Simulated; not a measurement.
# Hf2Ni: a stretch of c alone

One table from this session's results is given with a row withheld; the runs are named, their logs left out.

Computed with an electronic-structure code (DFT PBEsol, scalar-relativistic, plane waves, PAW, unless a step's input says otherwise).

2 further runs of the same task are left out: 2 set aside as unsound or not needed.

## Starting point

It takes space group I4/mcm (No. 140, tetragonal). Conventional cell: a = 6.348 Å, b = 6.348 Å, c = 5.142 Å, α = 90.00°, β = 90.00°, γ = 90.00°. Hf (site symmetry m2m) has 4 Ni at 2.70 Å and 3 Hf at 2.94 to 3.00 Å in its first shell of neighbours. Ni (site symmetry 422) has 2 Ni at 2.57 Å and 8 Hf at 2.70 Å in its first shell of neighbours.

As a file:

```
CELL_PARAMETERS angstrom
6.34778 0.00000 0.00000
0.00000 6.34778 0.00000
0.00000 0.00000 5.14231
ATOMIC_POSITIONS crystal
Hf 0.16378 0.66378 0.50000
Hf 0.83622 0.66378 0.00000
Hf 0.83622 0.33622 0.50000
Hf 0.16378 0.33622 0.00000
Hf 0.66378 0.16378 0.00000
Hf 0.33622 0.16378 0.50000
Hf 0.33622 0.83622 0.00000
Hf 0.66378 0.83622 0.50000
Ni 0.00000 0.00000 0.75000
Ni 0.00000 0.00000 0.25000
Ni 0.50000 0.50000 0.25000
Ni 0.50000 0.50000 0.75000
```

Set-up of the first run:

input.yaml

```yaml
crystal:
  lattice:
    - [6.347783023, 0.0, 0.0]
    - [0.0, 6.347783023, 0.0]
    - [0.0, 0.0, 5.1423080583]
  atoms:
    - { symbol: Hf, position: [0.1637845046, 0.6637845046, 0.5] }
    - { symbol: Hf, position: [0.8362154954, 0.6637845046, 0.0] }
    - { symbol: Hf, position: [0.8362154954, 0.3362154954, 0.5] }
    - { symbol: Hf, position: [0.1637845046, 0.3362154954, 0.0] }
    - { symbol: Hf, position: [0.6637845046, 0.1637845046, 0.0] }
    - { symbol: Hf, position: [0.3362154954, 0.1637845046, 0.5] }
    - { symbol: Hf, position: [0.3362154954, 0.8362154954, 0.0] }
    - { symbol: Hf, position: [0.6637845046, 0.8362154954, 0.5] }
    - { symbol: Ni, position: [0.0, 0.0, 0.75] }
    - { symbol: Ni, position: [0.0, 0.0, 0.25] }
    - { symbol: Ni, position: [0.5, 0.5, 0.25] }
    - { symbol: Ni, position: [0.5, 0.5, 0.75] }
basis:
  ecutwfc: 420
kpoints:
  mp_grid: { grid: [6, 6, 8] }
hamiltonian:
  xc: pbesol
scf:
  occupations: { method: gaussian, width: 0.1 }
output:
  forces: true
  stress: true
  eigenvalues: true
```

The run is started by

```sh
$ dft run input.yaml --threads 1 --pin off --max-ram 2560MiB --backend cpu --events-out ev --progress --plain --runs-dir out
```

Steps of the session up to this table: Reference cell for the strains; The cell strained by -2.0 %; Strain +2.0 %; The cell strained by -4.0 %; At +4.0 %; The cell strained by -6.0 %; The cell strained by +6.0 %.

One of the session's tables, all rows but one given; the rest of the session is left out.

Lengths are those of the vectors of the cell that was run; stresses in GPa:

| strain (%) | ΔE (meV/atom) | c (Å) |
| --- | --- | --- |
| -6.0 | 41.0 | 4.834 |
| -4.0 | ? | ? |
| -2.0 | 4.0 | 5.039 |
| +0.0 | 0.0 | 5.142 |
| +2.0 | 3.8 | 5.245 |
| +4.0 | 14.3 | 5.348 |
| +6.0 | 30.4 | 5.451 |

Estimate the missing values for strain (%) = -4.0.

Worked estimate for «ΔE (meV/atom)». A straight line through the neighbours (-6.0, 41.0) and (-2.0, 4.0) gives 41.0 + (4.0 − 41.0) × (-4.0 + 6.0) / (-2.0 + 6.0) = 22.5; a parabola fitted to 3 rows on both sides gives 17.7.

**Answer.** ΔE (meV/atom): 17.1; c (Å): 4.937. In «ΔE (meV/atom)» the line misses by +5.4 and the parabola by +0.6.

ΔE is over the unstrained cell. Stress in GPa, positive in compression, on the Cartesian axes of the input. 

Limits of these values: Spin polarisation is off in the runs that give these values; a magnetic solution could lie lower. Warnings in the runs' records: stress scf threshold loose.

Wall times: PBEsol single point (12 atoms), 1.8 min on one thread of Arm Neoverse V2; PBEsol relaxation (6 runs, 12 atoms), 2.6 to 3.5 min each on one thread of Intel Xeon 6975P-C (Granite Rapids); PBEsol cell relaxation (6 atoms), 8 min on one thread of Arm Neoverse V1. This isn't a like-for-like benchmark. The hosts were shared with other jobs. The program was a development build.
